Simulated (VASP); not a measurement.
# ZrS₂: options of its dispersion term

ZrS₂, P-3m1 (no. 164), 3 atoms in the cell. PBE with D2; PAW potentials Zr_sv, S (PBE set). VASP 6.6.1.

Wanted: energy within 2 meV/atom; pressure within 0.1 GPa.

POSCAR:
```
ZrS2
1.0
    3.6913825498      0.0000000000      0.0000000000
   -1.8456912749      3.1968310632      0.0000000000
    0.0000000000      0.0000000000      6.0410770100
Zr S
1 2
Direct
    0.0000000000      0.0000000000      0.0000000000
    0.3333333333      0.6666666667      0.2379099700
    0.6666666667      0.3333333333      0.7620900300
```

## Inputs of the D2 term

| Inputs of the D2 term | Energy less reference (meV/atom) | Pressure (GPa) | SCF iterations | Time (s) |
|---|---|---|---|---|
| default | 0.0 | -1.54 | 15 | 21 |
| VDW_RADIUS = 15 | 2.0 | -1.51 | 15 | 23 |
| VDW_RADIUS = 25 | 0.4 | -1.54 | 15 | 16 |
| VDW_RADIUS = 80 | 0.0 | -1.54 | 15 | 17 |
| VDW_S6 = 0.6 | 43.6 | -1.13 | 15 | 19 |
| VDW_D = 15.0 | -5.2 | -1.26 | 15 | 17 |
| VDW_D = 30.0 | -2.9 | -2.00 | 15 | 19 |

## Question

For each series: keep the first row unless others stay within half of the tolerance and take at least 30 % less time, and then take the fastest.

## Answer

- inputs of the D2 term: default

## The input

INCAR:
```
PREC     = Accurate       # precision mode
ENCUT    = 520            # plane-wave cutoff, eV
EDIFF    = 1E-7           # SCF threshold, eV
ISMEAR   = 0              # smearing method
SIGMA    = 0.02           # smearing width, eV
LREAL    = F              # projectors in reciprocal space
LASPH    = T              # aspherical terms in the spheres
ALGO     = Normal         # electronic algorithm
NELM     = 100            # most SCF steps
ISIF     = 2              # what is computed and relaxed
LWAVE    = F              # write WAVECAR
LCHARG   = F              # write CHGCAR
IVDW     = 1              # dispersion correction
```

KPOINTS:
```
k-points
0
Gamma
  6 6 3
```

Commands:
```
cat potpaw_PBE.64/Zr_sv/POTCAR potpaw_PBE.64/S/POTCAR > POTCAR
mpirun -np 1 vasp_std > vasp.out
```

Limits: the k mesh, the cutoff and the smearing weren't tested, and some of these options change the model, not its accuracy.

The chosen input took VASP 6.6.1 21 s on 1 core (Intel Xeon 6975P-C (Granite Rapids)), a shared host.
